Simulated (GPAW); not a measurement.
CrB2:

```
CELL_PARAMETERS angstrom
2.97000 0.00000 0.00000
-1.48500 2.57210 0.00000
0.00000 0.00000 3.07000
ATOMIC_POSITIONS crystal
Cr 0.00000 0.00000 0.00000
B 0.66667 0.33333 0.50000
B 0.33333 0.66667 0.50000
```

Base run:

```yaml
Program: GPAW 26.7.0
Functional: PBEsol
Potentials_or_basis: PAW data sets generated in the run's folder for this functional
Cutoff: 800 eV
Basis: pw
k_mesh: 8 × 8 × 6
Occupations: fermi-dirac, width 0.05 eV
Spin: collinear spin, ferromagnetic start
Starting_moments: "[3.0, 0.0, 0.0] μB"
Hubbard_terms: Cr d U = 1 eV
```

Its results: pressure -0.8 GPa; net moment 1.99 μB per cell; site moments Cr +2.03; B -0.03 μB.

Task: After a change of settings the same cell gave: pressure 28.0 GPa; net moment 2.96 μB per cell; site moments Cr +3.19; B -0.07 μB. Which change was it?
A. hubbard terms from Cr d U = 1 eV to none
B. hubbard terms from Cr d U = 1 eV to Cr d U = 6 eV
C. hubbard terms from Cr d U = 1 eV to Cr d U = 2 eV

Result: B.

Caveats: a cell with one magnetic atom can't hold antiferromagnetic order, which such compounds often take; the U is typed as a test and isn't derived for this compound; the pressure on the cell as given is tens of GPa (some runs).

Wall-clock times with 3 atoms in the input: PBEsol+U band structure (6 runs), 54 to 59 s each; PBEsol band structure, 64 s. They ran on one thread of Arm Neoverse V2. This isn't a like-for-like benchmark. The hosts were shared, so the times are rough.
